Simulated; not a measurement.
**OsO2 (P4_2/mnm): equation of state**

The task here is to estimate one member of a computed series from the others.

Computed with an electronic-structure code (DFT PBE, scalar-relativistic, plane waves, PAW, unless a step's input says otherwise).

**Starting point**

Symmetry: P4_2/mnm, No. 136, tetragonal system. The conventional cell has a = 4.506 Å, b = 4.506 Å, c = 3.209 Å, α = 90.00°, β = 90.00°, γ = 90.00°. Os (site symmetry mmm) has 6 O at 1.96 to 2.02 Å as nearest neighbours. Around O (site symmetry m2m) lie 3 Os at 1.96 to 2.02 Å.

Coordinates:

```
Os O
1.0
     4.50577    0.00000    0.00000
     0.00000    4.50577    0.00000
     0.00000    0.00000    3.20900
Os O
2 4
Direct
  0.00000 0.00000 0.00000
  0.50000 0.50000 0.50000
  0.30824 0.30824 0.00000
  0.19176 0.80824 0.50000
  0.69176 0.69176 0.00000
  0.80824 0.19176 0.50000
```

This cell comes from an earlier session at PBE: 10.858 Å³/atom at 0.00 GPa, on a 6×6×10 mesh.

Volume factors to run: 0.980, 1.020, 0.960, 1.040.

Set-up of the first run:

File input.yaml:

```yaml
crystal:
  lattice:
    - [4.4755330203, 0.0, 0.0]
    - [0.0, 4.4755330203, 0.0]
    - [0.0, 0.0, 3.1874642004]
  atoms:
    - { symbol: Os, position: [0.0, 0.0, 0.0] }
    - { symbol: Os, position: [0.5, 0.5, 0.5] }
    - { symbol: O, position: [0.3082414408, 0.3082414408, 0.0] }
    - { symbol: O, position: [0.1917585592, 0.8082414408, 0.5] }
    - { symbol: O, position: [0.6917585592, 0.6917585592, 0.0] }
    - { symbol: O, position: [0.8082414408, 0.1917585592, 0.5] }
basis:
  ecutwfc: 420
  ecutrho_ratio: 4
kpoints:
  mp_grid: { grid: [6, 6, 10] }
hamiltonian:
  xc: pbe
scf:
  occupations: { method: gaussian, width: 0.05 }
output:
  forces: true
  stress: true
  eigenvalues: true
relax:
  f_tol: 0.01
  max_steps: 40
  cell: { stress_tol: 0.1, fix: [volume] }
```

Run with:

```bash
dft run input.yaml --threads 2 --pin off --max-ram 5120MiB --backend cpu --events-out ev --progress --plain --runs-dir out
```

Steps of the session up to this table: Scaling the volume by 0.980; Scaling the volume by 1.020; Volume × 0.960; Scaling the volume by 1.040.

One table of the session follows, with a row left open; its other results are not shown here.

It belongs to the step «Energy and pressure against volume». 

```
volume (Å³/atom)  energy (meV/atom)  pressure (GPa)
          10.424              16.02           12.34
          10.641                  ?               ?
          10.858               0.00            0.00
          11.075               3.61           -5.21
          11.293              13.91           -9.85
```

Estimate the missing values for volume (Å³/atom) = 10.641.

Worked estimate for «energy (meV/atom)». A straight line through the neighbours (10.424, 16.02) and (10.858, 0.00) gives 16.02 + (0.00 − 16.02) × (10.641 − 10.424) / (10.858 − 10.424) = 8.01; a parabola fitted to 3 rows on both sides gives 4.14.

As computed: energy (meV/atom): 3.82; pressure (GPa): 5.84. In «energy (meV/atom)» the line misses by +4.19 and the parabola by +0.32.

Wall times with 6 atoms in the input, where recorded: PBE fixed-volume relaxation (4 runs), 54 to 71 s each; PBE single point, 2.6 min. They ran on 2 threads of Intel Xeon at 2.5 GHz (Skylake/Cascade Lake). This isn't a like-for-like benchmark. The hosts were shared with other jobs. The program was a development build.
